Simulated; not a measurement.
Runs of the program on W. It takes space group Im-3m (No. 229, cubic). Conventional cell: a = 3.165 Å, b = 3.165 Å, c = 3.165 Å, α = 90.00°, β = 90.00°, γ = 90.00°. W (site symmetry m-3m) has 8 W at 2.74 Å as nearest neighbours.

```csv
task,level,cell,k mesh,cutoff (eV),smearing,basis error allowed,gap on the mesh (eV),pressure (GPa),relaxed volume (Å³/atom)
single point,PBE,as given,12 × 12 × 12,286,gaussian 0.027 eV,0.001 eV/atom,none,6.1,-
relaxation of cell and atoms,revPBE+D3(BJ),relaxed,12 × 12 × 12,-,fermi-dirac 0.05 eV,0.001 eV/atom,-,0.0,15.63
single point,PBE,as given,8 × 8 × 8,264,fermi-dirac 0.06 eV,0.002 eV/atom,none,6.2,-
single point,PBE,as given,12 × 12 × 12,286,gaussian 0.018 eV,0.001 eV/atom,none,6.1,-
band structure,r2SCAN,as given,12 × 12 × 12,286,fermi-dirac 0.05 eV,0.001 eV/atom,-,(a),-
single point,PBE,as given,12 × 12 × 12,286,gaussian 0.02 eV,0.001 eV/atom,none,6.1,-
relaxation of cell and atoms,BLYP+D3(BJ),relaxed,12 × 12 × 12,-,fermi-dirac 0.05 eV,0.001 eV/atom,-,0.0,15.72
single point,PBE,as given,12 × 12 × 12,286,gaussian 0.024 eV,0.001 eV/atom,none,6.1,-
```

Alike in all rows: potentials or basis all-electron LAPW, scalar-relativistic; no spin polarisation.

Q: Fill in the values left out.

A: (a) 1.6.

Caveats: the k mesh is thin for a metal, which can move the energy by tens of meV per atom (some runs); spin-orbit coupling is left out, which moves the levels of the heavy elements (some runs).

A k mesh can miss the band edges, and the runs leave out spin-orbit coupling on W.

A gap of «none» marks a metal or a gap under the smearing width.

The runs don't all hold the same shells in valence.

Wall times: PBE single point (5 runs), 3.2 to 11 s each; r2SCAN band structure, 19 s; revPBE+D3(BJ) cell relaxation, 36 s; BLYP+D3(BJ) cell relaxation, 52 s. They ran on one thread of Arm Neoverse N1 or Arm Neoverse V1. Launch command: `dft run input.yaml --threads 1 --pin off --max-ram 3072MiB --backend cpu --events-out ev --progress --plain --runs-dir out`. Each time covers all that its run computed. The hosts were shared, so the times are rough. The program was a development build.
